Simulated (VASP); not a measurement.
HfOs:

```
CELL_PARAMETERS angstrom
3.23900 0.00000 0.00000
0.00000 3.23900 0.00000
0.00000 0.00000 3.23900
ATOMIC_POSITIONS crystal
Hf 0.00000 0.00000 0.00000
Os 0.50000 0.50000 0.50000
```

- Program: VASP 6.6.1
- Task: relaxation of cell and atoms
- Functional: PBE
- Potentials or basis: VASP PAW PBE potentials, release 64 (Hf_pv, Os)
- Cutoff: 600 eV
- k mesh: 14 × 14 × 14
- Occupations: gaussian, width 0.1 eV
- Spin: no spin polarisation

At the start: pressure 3.5 GPa; volume 16.99 Å³/atom.

**Question.** Where does the relaxation end?

**Answer.** Over 3 steps the energy falls by 2.8 meV/atom and the volume is 17.25 Å³/atom (+1.5 %); space group Pm-3m (No. 221, to 0.05 Å).

Step by step:
| step | energy change (eV) | largest force (eV/Å) | pressure (GPa) | volume (Å³) |
| --- | --- | --- | --- | --- |
| 1 | 0.0000 | 0.0000 | 3.50 | 33.98 |
| 2 | 0.0293 | 0.0000 | -8.01 | 35.84 |
| 3 | -0.0056 | 0.0000 | 0.00 | 34.50 |

Final structure:
```
Hf Os
1.0
     3.25544    0.00000    0.00000
     0.00000    3.25544    0.00000
     0.00000    0.00000    3.25544
Hf Os
1 1
Direct
  0.00000 0.00000 0.00000
  0.50000 0.50000 0.50000
```

Run time: the PBE cell relaxation behind this (2 atoms in its input) took 1.9 min (wall time) on one MPI rank of Intel Xeon Platinum 8488C (Sapphire Rapids). Command: `mpirun -np 1 vasp_std > vasp.out`. The host was shared with other jobs, which can slow a run.
